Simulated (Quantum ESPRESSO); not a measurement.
Runs of Quantum ESPRESSO 7.5 on TiS2. Symmetry: P-3m1, No. 164, trigonal system. Conventional cell: a = 3.412 Å, b = 3.412 Å, c = 5.695 Å, α = 90.00°, β = 90.00°, γ = 120.00°. Around Ti (site symmetry -3m) lie 6 S at 2.43 Å. S (site symmetry 3m) has 3 Ti at 2.43 Å as nearest neighbours. 

```csv
cell,k mesh,gap on the mesh (eV)
as given,3 × 3 × 2,0.10
as given,3 × 3 × 4,none
volume scaled by 0.96,3 × 3 × 2,none
volume scaled by 1.04,3 × 3 × 2,(a)
volume scaled by 0.92,3 × 3 × 2,none
volume scaled by 1.08,3 × 3 × 2,0.18
volume scaled by 0.88,3 × 3 × 2,none
```

Alike in all rows: task single point; level PBEsol; potentials or basis PseudoDojo 0.4.1 SR PBEsol standard; no spin polarisation; cutoff (eV) 1143; smearing fermi-dirac 0.05 eV; the mesh is coarse, so values aren't converged.

**Question.** Fill in the values left out.

**Answer.** (a) 0.14.

Caveats: all runs use coarse meshes; an odd mesh through Γ misses points on the zone boundary, where band edges often lie (some runs).

A gap of «none» marks a metal or a gap under the smearing width.

Cost: 7 timed runs behind this (PBEsol single point; inputs of 3 atoms) took 2 to 2.5 min of wall time each (median 2.3 min), on one thread of AMD EPYC 7R43 (Zen 3) or Arm Neoverse V2. The hosts were shared with other jobs, which can slow a run.
